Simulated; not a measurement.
**Ta$_{2}$H: symmetry broken, then relaxed**

Theory: DFT PBE, scalar-relativistic, plane waves, PAW. The runs took a 420 eV cutoff, a Γ-centred 12×12×8 mesh and Gaussian smearing (0.15 eV). Spin–orbit coupling is left out, which can shift energies with elements as heavy as these. No spin polarisation. Energies are free energies at this smearing, counted from the undisturbed cell; pressure is positive in compression.

The undisturbed cell (relaxed at this level; it needn't be the usual structure):

```
CELL_PARAMETERS angstrom
1.71176 -2.38552 0.00000
1.71176 2.38552 0.00000
0.00000 0.00000 4.79824
ATOMIC_POSITIONS crystal
Ta 0.00000 0.50000 0.26432
Ta 0.50000 0.00000 0.73568
H 0.00000 0.00000 0.00000
```

The atoms are displaced (Å, in the unstrained cell):

```csv
atom,ux,uy,uz
Ta1,0.012,-0.013,0.028
Ta2,0.012,-0.013,0.028
H3,-0.025,0.026,-0.056
```

Cell and atoms are then relaxed.

Question: Does the relaxation return to the undisturbed structure?

Answer: Yes (up to a choice of domain or origin): same space group and volume, and an energy 0.0 meV/atom from it. The disturbance itself cost 12.3 meV/atom. The final space group reads C222 (tolerance 0.05 Å) and the volume changes by 0.03 %.

Final structure:

```
Ta H
1.0
     1.71312   -2.38646    0.00028
     1.71297    2.38636   -0.00027
     0.00002   -0.00056    4.79436
Ta H
2 1
Cartesian
  0.8567 1.1930 1.2675
  0.8567 -1.1936 3.5268
  3.4257 -0.0007 4.7943
```

The relaxation, step by step (energy from the first step; small jumps at an unchanged geometry come where the plane waves are selected anew for the new cell):

```
step  ΔE (meV/atom) largest force component (eV/Å) pressure (GPa)
   1            0.0                           0.654            0.38
   2          -10.0                           0.263            0.95
   3          -10.6                           0.237           -0.61
   4          -12.3                           0.018            0.08
   5          -12.3                           0.001            0.01
   6          -12.3                           0.001            0.01
```

Frames along the relaxation (Å, eV/Å):

```xyz
3
Lattice="1.712 -2.386 0.000 1.712 2.386 0.000 0.000 0.000 4.798" Properties=species:S:1:pos:R:3:forces:R:3 pbc="T T T" step=1
Ta    0.868    1.180    1.296   -0.036    0.040   -0.277
Ta    0.868   -1.206    3.558   -0.193    0.311   -0.376
H    -0.025    0.026   -0.056    0.229   -0.351    0.654
3
Lattice="1.718 -2.386 0.008 1.710 2.380 -0.006 0.003 -0.014 4.777" Properties=species:S:1:pos:R:3:forces:R:3 pbc="T T T" step=2
Ta    0.848    1.192    1.244    0.124   -0.034    0.263
Ta    0.870   -1.200    3.517   -0.103   -0.040   -0.048
H    -0.002   -0.009    0.018   -0.021    0.074   -0.215
3
Lattice="1.715 -2.388 -0.002 1.717 2.389 0.002 0.000 0.004 4.799" Properties=species:S:1:pos:R:3:forces:R:3 pbc="T T T" step=3
Ta    0.874    1.187    1.274   -0.218    0.071   -0.105
Ta    0.843   -1.186    3.522    0.237   -0.081    0.144
H     0.000    0.003    0.004   -0.019    0.009   -0.039
3
Lattice="1.713 -2.387 0.002 1.712 2.387 -0.002 0.000 -0.004 4.792" Properties=species:S:1:pos:R:3:forces:R:3 pbc="T T T" step=4
Ta    0.856    1.194    1.266    0.002   -0.018   -0.003
Ta    0.857   -1.198    3.526   -0.001    0.015    0.004
H     0.000    0.000    0.000   -0.001    0.003   -0.001
3
Lattice="1.713 -2.386 0.000 1.713 2.386 0.000 0.000 -0.001 4.794" Properties=species:S:1:pos:R:3:forces:R:3 pbc="T T T" step=5
Ta    0.857    1.193    1.268    0.000    0.000   -0.001
Ta    0.857   -1.194    3.527    0.000    0.000    0.001
H     0.000    0.000    0.000    0.000    0.000    0.000
3
Lattice="1.713 -2.386 0.000 1.713 2.386 0.000 0.000 -0.001 4.794" Properties=species:S:1:pos:R:3:forces:R:3 pbc="T T T" step=6
Ta    0.857    1.193    1.268    0.000    0.000   -0.001
Ta    0.857   -1.194    3.527    0.000    0.000    0.001
H     0.000    0.000    0.000    0.000    0.000    0.000
```

Cost: 3 runs of about 3.9 core-minutes in all, on Arm Neoverse V2 (shared hosts).